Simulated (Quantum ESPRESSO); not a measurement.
Crystal: CaC2.

```xyz
3
Lattice="-1.9343 1.9343 3.2021 1.9343 -1.9343 3.2021 1.9343 1.9343 -3.2021" Properties=species:S:1:pos:R:3 pbc="T T T"
Ca    0.0000    0.0000    0.0000
C     0.0000    0.0000    2.5752
C     0.0000    0.0000    3.8290
```

The cell comes from a database or a generator and needn't be the stable form of this composition.

Program: Quantum ESPRESSO 7.5. Alike in all runs: task dielectric tensor; no spin polarisation; cell as given; k mesh 8 × 8 × 8, shifted; cutoff (eV) 612; smearing fermi-dirac 0.05 eV.

Order these runs on this cell by their pressure, lowest first.
A. level LDA; potentials or basis GBRV 1.5 LDA; form of the LDA correlation PZ81
B. level PBEsol; potentials or basis GBRV 1.5 PBEsol
C. level BLYP; potentials or basis GBRV 1.5 PBE

A (-4.3 GPa), B (-1.1 GPa), C (2.7 GPa).

Caveats: the cell is more than 3 GPa from zero pressure, which shifts response properties (some runs); the potentials were made for another functional, which shifts forces and pressure (some runs).

Runs at the PBE level aren't shown here.

Time and hardware: 3 timed runs behind this (inputs of 3 atoms) took 10 to 11 min of wall time each, on one thread of Intel Xeon at 2.5 GHz (Skylake/Cascade Lake). The hosts were shared, so the times are rough.
